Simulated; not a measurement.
# CuO (P1): band structure with PBEsol

Aim: the band structure of CuO with PBEsol.

Everything below comes from runs of the program. Logs are shortened: lines on timing, memory, paths and dates and some standing lists are left out, and cuts for length are marked.

## Step 1: The crystal as given

The typed cell holds 8 atoms: a = 2.900 Å, b = 5.544 Å, c = 5.643 Å, α = 113.11°, β = 101.64°, γ = 92.01°.

## Step 2: Band structure, PBEsol

The input, input.yaml:

```yaml
crystal:
  lattice:
    - [2.34185, -1.7113, 0.0]
    - [-1.49182, -1.7113, -5.05787]
    - [2.34185, 5.1339, 0.0]
  atoms:
    - { symbol: Cu, position: [0.32132716, 0.95657656, 0.29054178] }
    - { symbol: Cu, position: [0.67867284, 0.04342344, 0.70945822] }
    - { symbol: Cu, position: [0.3225567, 0.52186451, 0.68364633] }
    - { symbol: Cu, position: [0.6774433, 0.47813549, 0.31635367] }
    - { symbol: O, position: [0.41767164, 0.70732048, 0.00989985] }
    - { symbol: O, position: [0.41392836, 0.79267952, 0.65850015] }
    - { symbol: O, position: [0.22493959, 0.34816805, 0.07342398] }
    - { symbol: O, position: [0.94346041, 0.15183195, 0.25817602] }
hamiltonian:
  xc: pbesol
  pseudopotentials: { kind: paw }
kpoints:
  mp_grid: { grid: [9, 5, 5] }
  band_path:
    path:
      - [[0.5, 0.0, 0.0], [0.0, 0.0, 0.0], [0.0, -0.5, 0.0]]
      - [[0.5, -0.5, 0.0], [0.0, 0.0, 0.0], [0.0, 0.5, -0.5]]
      - [[0.5, 0.5, -0.5], [0.0, 0.0, 0.0], [0.0, 0.0, -0.5]]
      - [[0.5, 0.0, -0.5], [0.0, 0.0, 0.0]]
    npoints: 10
scf:
  occupations: { method: fermi_dirac, width: 0.05 }
  n_extra_bands: 20
output:
  forces: true
  stress: true
  eigenvalues: true
  fatbands: false
```

Potentials or basis: built-in PAW.

Command:

```sh
$ dft run input.yaml --threads 4 --pin off --max-ram 11264MiB --backend cpu --events-out ev --progress --plain --runs-dir out
```

The log of the run:

```text
Warning: RAYON_NUM_THREADS=4 ignored (pool sized by the plan → 4); use --threads N
scf.n_extra_bands = 20 over 50 filled bands (N_el = 100.0): the run solves 70 bands
Engine: dft, aarch64-unknown-linux-gnu
Pseudopotentials: kind: paw
Pseudopotential: Cu, paw, valence charge 19, recommended cutoff 420 eV (normal), Cu.paw
Pseudopotential: O, paw, valence charge 6, recommended cutoff 420 eV (normal), O.paw
Functional definition: PBEsol
  exchange = pbesol_x
  correlation = pbesol_c
Crystal: 8 atoms, lattice volume = 81.080 Å³
Basis set: ecut = 420 eV, 1587 PW (Γ), exchange–correlation on 40×80×80 points (8 copies of the dense FFT grid, shifted against one another)
Bands: 70, of which v1, the nominal top of the filled ones, is band 50 counted from 1 (49 counted from 0)
Symmetry: 1 space group operations
Space group: P1 (ITA 1), of the structure as read, at distance tolerance 4.3e-5 Å
k-points: 113 of 225 (time reversal used)
Non-local potential: Cu, projectors of the file, l = 0: 3, l = 1: 2, l = 2: 3, l = 3: 1
Non-local potential: O, projectors of the file, l = 0: 2, l = 1: 2, l = 2: 1
PAW form: soft (Blöchl's): semilocal exchange-correlation on the pseudo side does not see the compensation charge
PAW frozen core: Cu, regenerated for the run's functional, and the local potential with it (the file was generated under x = pbe(κ = 0.804, μ = 0.2195149727645171), c = pbe(β = 0.06672455060314922))
PAW frozen core: O, regenerated for the run's functional, and the local potential with it (the file was generated under x = pbe(κ = 0.804, μ = 0.2195149727645171), c = pbe(β = 0.06672455060314922))
PAW one-centre angular grid: Cu, 590 points (default); XC on 64 Gauss nodes
PAW one-centre angular grid: O, 110 points (default); XC on 64 Gauss nodes
Initial density: superposition of atomic densities (neutral atoms: chi_scale 0, normalization atom), corrected by the library's trained network
Initial wavefunctions: pseudopotential atomic-orbital guess
Functional: x = pbesol(κ = 0.804, μ = 0.12345679012345678), c = pbesol(β = 0.046)
[... 20 lines left out ...]
E sigma→0 (E₀):  -28581.963604 eV
Entropy (-TS):   -0.042693 eV (-5.337 meV/atom)
Fermi energy:    11.989657 eV
--- Per-component energies (eV) ---
  E_band       = -1773.657792
  E_kinetic    = 1899.748957
  E_local      = -20374.787078  (includes V_loc(G=0)·N_el)
  E_nonlocal   = 1767.231030
  E_hartree    = 8842.648965
  E_xc         = -645.999274
  E_vxc        = -833.626372  (∫ρ·V_xc dr)
  E_paw        = -7103.746673  (= ΣΔE_a)
  E_vpaw       = -1917.540080  (= ΣTr[D̂ρ^β])
  E_aug_tail   = 0.010714  (compensation charges beyond the density's cutoff)
  E_ewald      = -12968.014858
  E_core_change = 0.965960  (= ΣΔE_core)
  E_smearing   = -0.042693  (= −TS)
  E_closure    = 0.000000  (closes the sum)
  Σ components = -28581.984951   (vs F -28581.984951, Δ=0.00e0)
--- Forces (eV/Å), atoms counted from 1 ---
  atom   1  Cu     3.25524734    -0.75966917     2.54066100
  atom   2  Cu     5.15130061    -5.11117494   -13.82921756
  atom   3  Cu     0.46908669     2.20656183     7.89421729
  atom   4  Cu     4.89658576    -0.11258485    -2.68275878
  atom   5  O      1.87921561     2.04358990     0.71019053
  atom   6  O     -5.47819579     1.45296324     6.31050729
  atom   7  O     -6.50496179    -1.52550046     2.41144210
  atom   8  O     -3.66827465     1.80582218    -3.35504276
  max |Σ_I F_I| component: 7.74e-6 eV/Å
--- Stress (GPa, compression-positive) ---
       39.289188       2.615718      -2.199251
        2.615719      32.009257      21.086927
       -2.199254      21.086927      69.302142
  P = ⅓ Tr σ = 46.8669 GPa (468.669 kbar)
--- Band table (eV; the first three rows and the last of 113) ---
  k-point 0: bands = ["-101.2162", "-100.9802", "-100.6561", "-100.6307", "-58.9956", "-58.8381", "-58.8341", "-58.7162", "-58.5454", "-58.4840", "-58.4317", "-58.2136", "-58.1126", "-58.0428", "-57.9274", "-57.8192", "-8.8400", "-8.0901", "-6.4892", "-6.0436", "2.9523", "4.0328", "4.3639", "5.1446", "5.5158", "5.6240", "5.7801", "6.2445", "7.0675", "7.2396", "7.6943", "8.0160", "8.0911", "8.4040", "8.4312", "8.5416", "9.0371", "9.1680", "9.2089", "9.4691", "9.6041", "9.6877", "9.8689", "10.2826", "10.5679", "11.2099", "11.4102", "11.6008", "11.7162", "11.9879", "12.1946", "12.3376", "12.6218", "16.0999", "16.5308", "18.7030", "20.1034", "21.2744", "21.5558", "24.6875", "24.7875", "25.5631", "26.7220", "26.8826", "27.7813", "28.5688", "29.4155", "29.7208", "30.3700", "30.8231"]
  k-point 1: bands = ["-101.2162", "-100.9802", "-100.6561", "-100.6307", "-58.9956", "-58.8380", "-58.8341", "-58.7162", "-58.5454", "-58.4840", "-58.4317", "-58.2136", "-58.1126", "-58.0428", "-57.9274", "-57.8192", "-8.7973", "-8.1283", "-6.5114", "-6.0410", "2.9794", "4.0510", "4.3999", "5.1279", "5.3170", "5.7172", "5.8972", "6.2631", "7.0952", "7.2704", "7.7036", "7.8692", "8.1879", "8.3216", "8.5098", "8.6153", "9.0511", "9.1346", "9.2241", "9.4191", "9.5665", "9.7021", "9.8080", "10.1710", "10.5244", "11.2213", "11.3026", "11.5696", "11.7243", "11.9296", "12.1982", "12.5409", "12.8157", "15.9450", "16.5099", "18.5883", "20.2122", "20.9924", "22.2883", "24.1954", "24.6073", "25.6534", "26.4111", "27.3896", "27.8737", "28.6756", "28.9429", "29.7327", "30.3011", "30.6426"]
  k-point 2: bands = ["-101.2162", "-100.9802", "-100.6561", "-100.6307", "-58.9956", "-58.8380", "-58.8342", "-58.7162", "-58.5455", "-58.4840", "-58.4318", "-58.2136", "-58.1126", "-58.0428", "-57.9274", "-57.8192", "-8.7139", "-8.2046", "-6.5459", "-6.0381", "3.0208", "4.1676", "4.4128", "4.8082", "5.4368", "5.8677", "5.9238", "6.2613", "7.2146", "7.3392", "7.6849", "7.8036", "8.0218", "8.4424", "8.5096", "8.7004", "9.0199", "9.1192", "9.1581", "9.3237", "9.5008", "9.6665", "9.8423", "10.0359", "10.5451", "11.1252", "11.2729", "11.5130", "11.7213", "11.7568", "12.2300", "12.7507", "13.4126", "15.3527", "16.5580", "18.4390", "20.3380", "21.2349", "22.7929", "23.9670", "24.3513", "25.1675", "26.4001", "27.3396", "27.8898", "28.7611", "29.2417", "29.6913", "30.3282", "30.7182"]
  k-point 112: bands = ["-101.2155", "-100.9795", "-100.6554", "-100.6301", "-58.9947", "-58.8434", "-58.8328", "-58.7179", "-58.5531", "-58.4829", "-58.4405", "-58.2196", "-58.1116", "-58.0427", "-57.9343", "-57.8275", "-8.3670", "-7.5050", "-6.4765", "-5.7907", "3.0622", "4.1061", "4.4987", "4.6307", "4.8153", "5.3063", "5.7428", "6.5574", "6.8684", "7.1969", "7.3078", "8.0186", "8.2809", "8.3889", "8.6589", "8.7626", "9.1646", "9.2495", "9.4599", "9.5039", "9.6413", "9.7226", "9.9952", "10.1066", "10.4128", "10.6781", "10.9348", "11.1719", "11.4939", "11.8505", "12.2034", "12.5665", "14.2758", "15.8575", "16.7841", "17.8370", "19.6154", "19.8050", "21.3078", "22.3855", "22.7439", "24.0453", "24.8470", "26.5026", "26.7113", "27.7946", "27.9359", "28.8965", "29.7419", "30.2445"]
```

bands.tsv:

```text
[... 96 lines left out ...]
```

Wall time 36 s (4 threads of Arm Neoverse V1, shared host); peak memory 0.74 GiB.

What came out:

| Item | Value |
| --- | --- |
| Free energy | -28581.9850 eV |
| Pressure | 46.9 GPa |
| Largest force | 15.618 eV/Å |
| Band gap on the k mesh | none (metal or under the smearing width) |

Forces on the atoms (eV/Å):
```
Cu    3.255  -0.760   2.541
Cu    5.151  -5.111 -13.829
Cu    0.469   2.207   7.894
Cu    4.897  -0.113  -2.683
O     1.879   2.044   0.710
O    -5.478   1.453   6.311
O    -6.505  -1.526   2.411
O    -3.668   1.806  -3.355
```

Levels at the corners of the path, in eV from the Fermi level:
```tsv
point	band 48	band 49	band 50	band 51	band 52	band 53
X	-0.69	-0.53	-0.27	-0.06	0.72	2.65
Γ	-0.39	-0.27	0.00	0.20	0.35	0.63
Y	-0.41	-0.35	0.15	0.37	0.60	1.31
L	-0.68	-0.48	-0.10	0.40	0.81	2.37
Γ	-0.39	-0.27	0.00	0.20	0.35	0.63
Z	-0.68	-0.52	-0.36	-0.04	0.54	1.64
N	-0.88	-0.61	-0.34	0.06	0.53	2.78
Γ	-0.39	-0.27	0.00	0.20	0.35	0.63
M	-0.48	-0.30	-0.23	0.25	0.78	1.58
R	-0.87	-0.45	-0.31	-0.08	0.39	2.20
Γ	-0.39	-0.27	0.00	0.20	0.35	0.63
```

Caveat: the pressure on the cell as given is tens of GPa; the pressure holds a Pulay correction of +0.7 GPa for the finite cutoff; the run has no spin polarisation; semilocal functionals often make such compounds metallic where correlation or magnetic order opens a gap, which also shifts bond lengths; the PAW data sets come from PBE, with cores solved anew for the run's functional, which leaves a small shift of forces and pressure; forces of over 1 eV/Å show positions far from the minimum, so gaps and moduli don't describe the material at rest.
